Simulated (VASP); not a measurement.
# CeN (Fm-3m) in VASP: notebook

The runs below take CeN through single point, with LDA, PBE.

Everything below comes from runs of VASP 6.6.1. Logs are shortened: lines on timing, memory, paths and dates and some standing lists are left out, and cuts for length are marked.

**1. The structure**

The structure is cubic, space group Fm-3m (No. 225). The conventional cell has a = 5.011 Å, b = 5.011 Å, c = 5.011 Å, α = 90.00°, β = 90.00°, γ = 90.00°. Around Ce (site symmetry m-3m) lie 6 N at 2.51 Å. Around N (site symmetry m-3m) lie 6 Ce at 2.51 Å.

**2. Single point, LDA, collinear spin, ferromagnetic start**

File run.py:

```python
from ase.calculators.vasp import Vasp
from ase.dft.bandgap import bandgap
from ase.io import read

atoms = read('POSCAR')
atoms.set_initial_magnetic_moments([1.0, 0.0])
calc = Vasp(
    directory='calc',
    xc='lda',
    pp='LDA',
    setups='recommended',
    pp_version='54',
    prec='Accurate',
    encut=520,
    ediff=1e-07,
    ismear=0,
    sigma=0.05,
    lreal=False,
    lasph=True,
    nelm=120,
    algo='Normal',
    isif=2,
    lwave=False,
    lcharg=True,
    ispin=2,
    lorbit=11,
    lmaxmix=6,
    lelf=True,
    lvhar=True,
    kpts=[9, 9, 9],
    gamma=True,
)
atoms.calc = calc

print('energy (eV):', atoms.get_potential_energy())
print('free energy (eV):', atoms.get_potential_energy(force_consistent=True))
print('forces (eV/A):')
print(atoms.get_forces())
print('stress (eV/A^3, Voigt):', atoms.get_stress())
print('Fermi level (eV):', calc.get_fermi_level())
print('moment (muB):', atoms.get_magnetic_moment())
print('site moments (muB):', atoms.get_magnetic_moments())
gap, top, bottom = bandgap(calc)
print('band gap (eV):', gap, 'from (spin, k, band)', top, 'to', bottom)
```

File POSCAR:

```
CeN
1.0
    0.0000000000      2.5055000000      2.5055000000
    2.5055000000      0.0000000000      2.5055000000
    2.5055000000      2.5055000000      0.0000000000
Ce N
1 1
Direct
    0.0000000000      0.0000000000      0.0000000000
    0.5000000000      0.5000000000      0.5000000000
```

Potentials or basis: VASP PAW LDA potentials, release 54 (Ce, N).

Run with:

```bash
$ python run.py
```

Output:

```text
energy (eV): -19.06742637
free energy (eV): -19.06977602
forces (eV/A):
[[ 0.  0.  0.]
 [-0. -0. -0.]]
stress (eV/A^3, Voigt): [ 0.02950734  0.02950734  0.02950734 -0.         -0.         -0.        ]
Fermi level (eV): 8.4874571
moment (muB): 0.0002511
site moments (muB): [ 0. -0.]
band gap (eV): 0.0 from (spin, k, band) (None, None, None) to (None, None, None)
```

OUTCAR:

```text
ENCUT = 520.000000
   EDIFF = 1.00e-07
   PREC = Accurate
   ISIF = 2
   ISMEAR = 0
   ISPIN = 2
   LORBIT = 11
   NELM = 120
   LASPH = .TRUE.
   LREAL = .FALSE.

 ion  position               nearest neighbor table
   1  0.000  0.000  0.000-
   2  0.500  0.500  0.500-

  LATTYP: Found a face centered cubic cell.
 ALAT       =     5.0110000000

  Lattice vectors:

 A1 = (   0.0000000000,   2.5055000000,   2.5055000000)
 A2 = (   2.5055000000,   0.0000000000,   2.5055000000)
 A3 = (   2.5055000000,   2.5055000000,   0.0000000000)

Analysis of symmetry for initial positions (statically):
=====================================================================
 Subroutine PRICEL returns:
 Original cell was already a primitive cell.

 Routine SETGRP: Setting up the symmetry group for a
 face centered cubic supercell.

 Subroutine GETGRP returns: Found 48 space group operations
 (whereof 48 operations were pure point group operations)
 out of a pool of 48 trial point group operations.

The static configuration has the point symmetry O_h .

Analysis of symmetry for dynamics (positions and initial velocities):
=====================================================================
 Subroutine PRICEL returns:
 Original cell was already a primitive cell.

 Routine SETGRP: Setting up the symmetry group for a
 face centered cubic supercell.

 Subroutine GETGRP returns: Found 48 space group operations
 (whereof 48 operations were pure point group operations)
 out of a pool of 48 trial point group operations.

The dynamic configuration has the point symmetry O_h .

Analysis of structural, dynamic, and magnetic symmetry:
[... 562 lines left out ...]
      2      -7.3965      1.00000
      3      -7.3965      1.00000
      4      -7.3965      1.00000
      5      -4.4922      1.00000
      6       6.4925      1.00000
      7       6.4925      1.00000
      8       6.4925      1.00000
      9       8.5616      0.01795
     10       9.3629      0.00000
     11       9.3629      0.00000
     12       9.3629      0.00000
     13      10.4155      0.00000
[... 356 lines left out ...]
      2      -9.3017      1.00000
      3      -8.1355      1.00000
      4      -8.1355      1.00000
      5      -4.7113      1.00000
      6       6.9864      1.00000
      7       6.9864      1.00000
      8       7.2408      1.00000
      9       7.5247      1.00000
     10       8.9523      0.00000
     11       9.0460      0.00000
     12       9.1088      0.00000
     13       9.1088      0.00000

 [... further k-points ...]

------------------------ aborting loop because EDIFF is reached ----------------------------------------

  FORCE on cell =-STRESS in cart. coord.  units (eV):
  Direction    XX          YY          ZZ          XY          YZ          ZX
  --------------------------------------------------------------------------------------
  -------------------------------------------------------------------------------------
  Total       -0.9282032     -0.9282032     -0.9282032     -0.0000000      0.0000000      0.0000000
  in kB      -47.2759672    -47.2759672    -47.2759672     -0.0000000      0.0000000      0.0000000
  external PRESSURE =     -47.2759672 kB  Pullay stress =       0.0000000 kB

 VOLUME and BASIS-vectors are now :
 -----------------------------------------------------------------------------
  energy-cutoff  :      520.00
  volume of cell :       31.46
      direct lattice vectors                 reciprocal lattice vectors
     0.000000000  2.505500000  2.505500000    -0.199560966  0.199560966  0.199560966
     2.505500000  0.000000000  2.505500000     0.199560966 -0.199560966  0.199560966
     2.505500000  2.505500000  0.000000000     0.199560966  0.199560966 -0.199560966

 POSITION                                       TOTAL-FORCE (eV/Angst)
 -----------------------------------------------------------------------------------
      0.00000      0.00000      0.00000         0.000000      0.000000      0.000000
      2.50550      2.50550      2.50550        -0.000000     -0.000000     -0.000000
 -----------------------------------------------------------------------------------
    total drift:                                0.000000      0.000000      0.000000

  FREE ENERGIE OF THE ION-ELECTRON SYSTEM (eV)
  ---------------------------------------------------
  free  energy   TOTEN  =       -19.0697760170 eV

  energy  without entropy=      -19.0650767278  energy(sigma->0) =      -19.06742637

 total charge

# of ion       s       p       d       f       tot
--------------------------------------------------
    1        2.035   5.753   1.010   0.960   9.758
    2        1.256   2.342   0.000   0.000   3.598
--------------------------------------------------
tot          3.291   8.094   1.010   0.960  13.356

 magnetization (x)

# of ion       s       p       d       f       tot
--------------------------------------------------
    1        0.000  -0.000   0.000   0.000   0.000
    2       -0.000  -0.000   0.000   0.000  -0.000
--------------------------------------------------
tot          0.000  -0.000   0.000   0.000   0.000
```

INCAR:

```text
ENCUT = 520.000000
SIGMA = 0.050000
EDIFF = 1.00e-07
ALGO = Normal
PREC = Accurate
ISIF = 2
ISMEAR = 0
ISPIN = 2
LMAXMIX = 6
LORBIT = 11
NELM = 120
LASPH = .TRUE.
LCHARG = .TRUE.
LELF = .TRUE.
LVHAR = .TRUE.
LWAVE = .FALSE.
LREAL = .FALSE.
MAGMOM = 1*1.0000 1*0.0000
```

It took 2.2 min on 1 thread of AMD EPYC 7R43 (Zen 3), shared host; peak memory 0.14 GiB.

Results:

```
Free energy                                           : -19.0698 eV
Pressure                                              : -4.7 GPa
Band gap on the k mesh                                : none (metal or under the smearing width)
Net moment                                            : 0.00 μB per cell
Valence electrons inside the program's atomic spheres : Ce 9.76; N 3.60
```

Caveat: the magnetic or orbital state may not be the lowest; spin-orbit coupling is left out, which moves the levels of the heavy elements; without U or exact exchange the f levels are misplaced, which can shift volumes.

**3. Single point, LDA, collinear spin, ferromagnetic start**

File INCAR:

```
PREC = Accurate
ENCUT = 550
EDIFF = 1E-6
ISMEAR = 0
SIGMA = 0.05
LREAL = False
LASPH = True
NELM = 120
ALGO = Normal
ISIF = 2
LWAVE = False
LCHARG = False
ISPIN = 2
MAGMOM = 1 0
LORBIT = 11
LMAXMIX = 6
GGA = CA
NBANDS = 20
```

File KPOINTS:

```
Automatic mesh
0
Gamma
  9 9 9
```

File POSCAR:

```
CeN
3.5433
    0.000000000000      0.707109191996      0.707109191996
    0.707109191996      0.000000000000      0.707109191996
    0.707109191996      0.707109191996      0.000000000000
Ce N
1 1
Direct
    0.0000000000      0.0000000000      0.0000000000
    0.5000000000      0.5000000000      0.5000000000
```

Potentials or basis: VASP PAW LDA potentials, release 64 (Ce_GW, N_GW).

Run with:

```bash
$ cat potpaw_LDA.64/Ce_GW/POTCAR potpaw_LDA.64/N_GW/POTCAR > POTCAR
$ mpirun -np 1 vasp_std > vasp.out
```

Run time: 1.9 min. Hardware: 1 thread of Intel Xeon Platinum 8488C (Sapphire Rapids), shared host; peak memory 0.18 GiB.

The run converged. Its results:

| Property | Result |
| --- | --- |
| Free energy | -19.0795 eV |
| Pressure | -4.8 GPa |
| Band gap on the k mesh | none (metal or under the smearing width) |
| Net moment | 0.13 μB per cell |
| Site moments | Ce +0.11; N -0.01 μB |
| Valence electrons inside the program's atomic spheres | Ce 9.27; N 3.53 |

Levels at points of the mesh, in eV from the Fermi level:
Spin up:
```tsv
k point	band 6	band 7	band 8	band 9	band 10	band 11	band 12	band 13
(0.00, 0.00, 0.00)	-2.01	-2.01	-2.01	0.02	0.85	0.85	0.85	1.90
```
Spin down:
| k point | band 5 | band 6 | band 7 | band 8 | band 9 | band 10 | band 11 | band 12 |
| --- | --- | --- | --- | --- | --- | --- | --- | --- |
| (0.00, 0.00, 0.00) | -12.99 | -1.99 | -1.99 | -1.99 | 0.12 | 0.90 | 0.90 | 0.90 |

Caveat: the magnetic or orbital state may not be the lowest; spin-orbit coupling is left out, which moves the levels of the heavy elements; without U or exact exchange the f levels are misplaced, which can shift volumes.

**4. Single point, LDA, collinear spin, ferromagnetic start**

Changes to run.py since step 2:

```diff
@@ -4,3 +4,3 @@
 
-atoms = read('POSCAR')
+atoms = read('CeN.cif', primitive_cell=True, subtrans_included=False)
 atoms.set_initial_magnetic_moments([1.0, 0.0])
@@ -10,7 +10,6 @@
     pp='LDA',
-    setups='recommended',
-    pp_version='54',
+    setups='gw',
     prec='Accurate',
-    encut=520,
-    ediff=1e-07,
+    encut=550,
+    ediff=1e-06,
     ismear=0,
@@ -20,6 +19,6 @@
     nelm=120,
-    algo='Normal',
+    algo='Fast',
     isif=2,
     lwave=False,
-    lcharg=True,
+    lcharg=False,
     ispin=2,
@@ -27,6 +26,5 @@
     lmaxmix=6,
-    lelf=True,
-    lvhar=True,
     kpts=[9, 9, 9],
     gamma=True,
+    nbands=20,
 )
```

File CeN.cif:

```cif
data_CeN
_cell_length_a 5.01100000
_cell_length_b 5.01100000
_cell_length_c 5.01100000
_cell_angle_alpha 90.00000000
_cell_angle_beta 90.00000000
_cell_angle_gamma 90.00000000
_space_group_name_H-M_alt 'Fm-3m'
_space_group_name_Hall '-F 4 2 3'
_space_group_IT_number 225
loop_
_space_group_symop_operation_xyz
'x,y,z'
'-x,-y,-z'
'-y,x,z'
'y,-x,-z'
'-x,-y,z'
'x,y,-z'
'y,-x,z'
'-y,x,-z'
'x,-y,-z'
'-x,y,z'
'-y,-x,-z'
'y,x,z'
'-x,y,-z'
'x,-y,z'
'y,x,-z'
'-y,-x,z'
'z,x,y'
'-z,-x,-y'
'z,-y,x'
'-z,y,-x'
'z,-x,-y'
'-z,x,y'
'z,y,-x'
'-z,-y,x'
'-z,x,-y'
'z,-x,y'
'-z,-y,-x'
'z,y,x'
'-z,-x,y'
'z,x,-y'
'-z,y,x'
'z,-y,-x'
'y,z,x'
'-y,-z,-x'
'x,z,-y'
'-x,-z,y'
'-y,z,-x'
'y,-z,x'
'-x,z,y'
'x,-z,-y'
'-y,-z,x'
'y,z,-x'
'-x,-z,-y'
'x,z,y'
'y,-z,-x'
'-y,z,x'
'x,-z,y'
'-x,z,-y'
'x,y+1/2,z+1/2'
'-x,-y+1/2,-z+1/2'
'-y,x+1/2,z+1/2'
'y,-x+1/2,-z+1/2'
[... 63 lines left out ...]
'-z+1/2,y,-x+1/2'
'z+1/2,-x,-y+1/2'
'-z+1/2,x,y+1/2'
'z+1/2,y,-x+1/2'
'-z+1/2,-y,x+1/2'
'-z+1/2,x,-y+1/2'
'z+1/2,-x,y+1/2'
'-z+1/2,-y,-x+1/2'
'z+1/2,y,x+1/2'
'-z+1/2,-x,y+1/2'
'z+1/2,x,-y+1/2'
'-z+1/2,y,x+1/2'
'z+1/2,-y,-x+1/2'
'y+1/2,z,x+1/2'
'-y+1/2,-z,-x+1/2'
'x+1/2,z,-y+1/2'
'-x+1/2,-z,y+1/2'
'-y+1/2,z,-x+1/2'
'y+1/2,-z,x+1/2'
'-x+1/2,z,y+1/2'
'x+1/2,-z,-y+1/2'
'-y+1/2,-z,x+1/2'
'y+1/2,z,-x+1/2'
'-x+1/2,-z,-y+1/2'
'x+1/2,z,y+1/2'
'y+1/2,-z,-x+1/2'
'-y+1/2,z,x+1/2'
'x+1/2,-z,y+1/2'
'-x+1/2,z,-y+1/2'
'x+1/2,y+1/2,z'
'-x+1/2,-y+1/2,-z'
'-y+1/2,x+1/2,z'
'y+1/2,-x+1/2,-z'
'-x+1/2,-y+1/2,z'
'x+1/2,y+1/2,-z'
'y+1/2,-x+1/2,z'
'-y+1/2,x+1/2,-z'
'x+1/2,-y+1/2,-z'
'-x+1/2,y+1/2,z'
'-y+1/2,-x+1/2,-z'
'y+1/2,x+1/2,z'
'-x+1/2,y+1/2,-z'
'x+1/2,-y+1/2,z'
'y+1/2,x+1/2,-z'
'-y+1/2,-x+1/2,z'
'z+1/2,x+1/2,y'
'-z+1/2,-x+1/2,-y'
'z+1/2,-y+1/2,x'
'-z+1/2,y+1/2,-x'
'z+1/2,-x+1/2,-y'
'-z+1/2,x+1/2,y'
'z+1/2,y+1/2,-x'
'-z+1/2,-y+1/2,x'
'-z+1/2,x+1/2,-y'
'z+1/2,-x+1/2,y'
'-z+1/2,-y+1/2,-x'
'z+1/2,y+1/2,x'
'-z+1/2,-x+1/2,y'
'z+1/2,x+1/2,-y'
'-z+1/2,y+1/2,x'
'z+1/2,-y+1/2,-x'
'y+1/2,z+1/2,x'
'-y+1/2,-z+1/2,-x'
'x+1/2,z+1/2,-y'
'-x+1/2,-z+1/2,y'
'-y+1/2,z+1/2,-x'
'y+1/2,-z+1/2,x'
'-x+1/2,z+1/2,y'
'x+1/2,-z+1/2,-y'
'-y+1/2,-z+1/2,x'
'y+1/2,z+1/2,-x'
'-x+1/2,-z+1/2,-y'
'x+1/2,z+1/2,y'
'y+1/2,-z+1/2,-x'
'-y+1/2,z+1/2,x'
'x+1/2,-z+1/2,y'
'-x+1/2,z+1/2,-y'
loop_
_atom_site_label
_atom_site_type_symbol
_atom_site_symmetry_multiplicity
_atom_site_Wyckoff_symbol
_atom_site_fract_x
_atom_site_fract_y
_atom_site_fract_z
_atom_site_occupancy
Ce1 Ce 4 a 0.0000000000 0.0000000000 0.0000000000 1
N1 N 4 b 0.5000000000 0.0000000000 0.0000000000 1
```

Potentials or basis: VASP PAW LDA potentials, release 64 (Ce_GW, N_GW).

Run with:

```bash
$ python run.py
```

Output:

```text
energy (eV): -19.07797953
free energy (eV): -19.07950893
forces (eV/A):
[[ 0. -0.  0.]
 [-0.  0. -0.]]
stress (eV/A^3, Voigt): [ 0.02915589  0.02915589  0.02915589 -0.         -0.         -0.        ]
Fermi level (eV): 8.47878592
moment (muB): -0.1259179
site moments (muB): [-0.108  0.007]
band gap (eV): 0.0 from (spin, k, band) (None, None, None) to (None, None, None)
```

OUTCAR:

```text
ENCUT = 550.000000
   EDIFF = 1.00e-06
   PREC = Accurate
   ISIF = 2
   ISMEAR = 0
   ISPIN = 2
   LORBIT = 11
   NELM = 120
   LASPH = .TRUE.
   LREAL = .FALSE.

 ion  position               nearest neighbor table
   1  0.000  0.000  0.000-
   2  0.500  0.500  0.500-

  LATTYP: Found a face centered cubic cell.
 ALAT       =     5.0110000000

  Lattice vectors:

 A1 = (   0.0000000000,   2.5055000000,   2.5055000000)
 A2 = (   2.5055000000,   0.0000000000,   2.5055000000)
 A3 = (   2.5055000000,   2.5055000000,   0.0000000000)

Analysis of symmetry for initial positions (statically):
=====================================================================
 Subroutine PRICEL returns:
 Original cell was already a primitive cell.

 Routine SETGRP: Setting up the symmetry group for a
 face centered cubic supercell.

 Subroutine GETGRP returns: Found 48 space group operations
 (whereof 48 operations were pure point group operations)
 out of a pool of 48 trial point group operations.

[... 1296 lines left out ...]

 [... further k-points ...]

------------------------ aborting loop because EDIFF is reached ----------------------------------------

  FORCE on cell =-STRESS in cart. coord.  units (eV):
  Direction    XX          YY          ZZ          XY          YZ          ZX
  --------------------------------------------------------------------------------------
  -------------------------------------------------------------------------------------
  Total       -0.9171479     -0.9171479     -0.9171479      0.0000000     -0.0000000      0.0000000
  in kB      -46.7128904    -46.7128904    -46.7128904      0.0000000     -0.0000000      0.0000000
  external PRESSURE =     -46.7128904 kB  Pullay stress =       0.0000000 kB

 VOLUME and BASIS-vectors are now :
 -----------------------------------------------------------------------------
  energy-cutoff  :      550.00
  volume of cell :       31.46
      direct lattice vectors                 reciprocal lattice vectors
     0.000000000  2.505500000  2.505500000    -0.199560966  0.199560966  0.199560966
     2.505500000  0.000000000  2.505500000     0.199560966 -0.199560966  0.199560966
     2.505500000  2.505500000  0.000000000     0.199560966  0.199560966 -0.199560966

 POSITION                                       TOTAL-FORCE (eV/Angst)
 -----------------------------------------------------------------------------------
      0.00000      0.00000      0.00000         0.000000     -0.000000      0.000000
      2.50550      2.50550      2.50550        -0.000000      0.000000     -0.000000
 -----------------------------------------------------------------------------------
    total drift:                                0.000000      0.000000      0.000000

  FREE ENERGIE OF THE ION-ELECTRON SYSTEM (eV)
  ---------------------------------------------------
  free  energy   TOTEN  =       -19.0795089323 eV

  energy  without entropy=      -19.0764501317  energy(sigma->0) =      -19.07797953

 total charge

# of ion       s       p       d       f       tot
--------------------------------------------------
    1        1.966   5.562   0.831   0.910   9.268
    2        1.235   2.295   0.000   0.000   3.530
--------------------------------------------------
tot          3.201   7.857   0.831   0.910  12.798

 magnetization (x)

# of ion       s       p       d       f       tot
--------------------------------------------------
    1       -0.000   0.002  -0.009  -0.101  -0.108
    2        0.001   0.006   0.000   0.000   0.007
--------------------------------------------------
tot          0.000   0.009  -0.009  -0.101  -0.102
```

INCAR:

```text
ENCUT = 550.000000
SIGMA = 0.050000
EDIFF = 1.00e-06
ALGO = Fast
PREC = Accurate
ISIF = 2
ISMEAR = 0
ISPIN = 2
LMAXMIX = 6
LORBIT = 11
NBANDS = 20
NELM = 120
LASPH = .TRUE.
LCHARG = .FALSE.
LWAVE = .FALSE.
LREAL = .FALSE.
MAGMOM = 1*1.0000 1*0.0000
```

Wall time 4.2 min (1 thread of Intel Xeon Platinum 8488C (Sapphire Rapids), shared host); peak memory 0.19 GiB.

What came out:

```yaml
Free_energy: -19.0795 eV
Pressure: -4.7 GPa
Band_gap_on_the_k_mesh: none (metal or under the smearing width)
Net_moment: -0.13 μB per cell
Site_moments: Ce -0.11; N +0.01 μB
Valence_electrons_inside_the_program's_atomic_spheres: Ce 9.27; N 3.53
```

Caveat: the magnetic or orbital state may not be the lowest; spin-orbit coupling is left out, which moves the levels of the heavy elements; without U or exact exchange the f levels are misplaced, which can shift volumes. With open d or f shells a metallic result of LDA can be an artefact of self-interaction; +U or a hybrid may open a gap.

(Continued in part 2 of 2.)
